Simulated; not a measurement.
SiS2:

```xyz
6
Lattice="-2.7820 4.7725 2.7760 2.7820 -4.7725 2.7760 2.7820 4.7725 -2.7760" Properties=species:S:1:pos:R:3 pbc="T T T"
S     1.1618   -1.1282    2.7760
S     1.6202    5.9007    0.0000
S     1.6202    3.6443    2.7760
S     1.1618    1.1282    0.0000
Si    0.0000    0.0000    1.3880
Si    0.0000    0.0000    4.1640
```

Base run:

- Program: an electronic-structure code
- Functional: LDA
- Potentials or basis: all-electron LAPW, scalar-relativistic
- Cutoff: 252 eV
- Density cutoff: 1006 eV
- Basis error allowed: 0.002 eV/atom
- k mesh: 7 × 7 × 7
- Occupations: fermi-dirac, width 0.05 eV
- Spin: no spin polarisation

Its results: band gap on the k mesh 2.58 eV, indirect (least direct gap 2.96 eV); pressure -0.9 GPa; largest force 0.020 eV/Å.

Q: The run is repeated on the same cell with these changes: functional from LDA to PBE. What comes out?

A: Band gap on the k mesh 2.78 eV, indirect (least direct gap 3.15 eV); pressure 2.4 GPa; largest force 0.289 eV/Å.

PBE binds less tightly than LDA, so the same cell stands under more pressure.

A k mesh can miss the band edges.

Not every run made on this cell is shown here.

Wall-clock times with 6 atoms in the input: PBE band structure, 77 s; LDA band structure, 91 s. They ran on 4 threads of Intel Xeon at 2.5 GHz (Skylake/Cascade Lake). The times give a sense of scale, and aren't a controlled comparison. The hosts were shared, and the program was a development build.
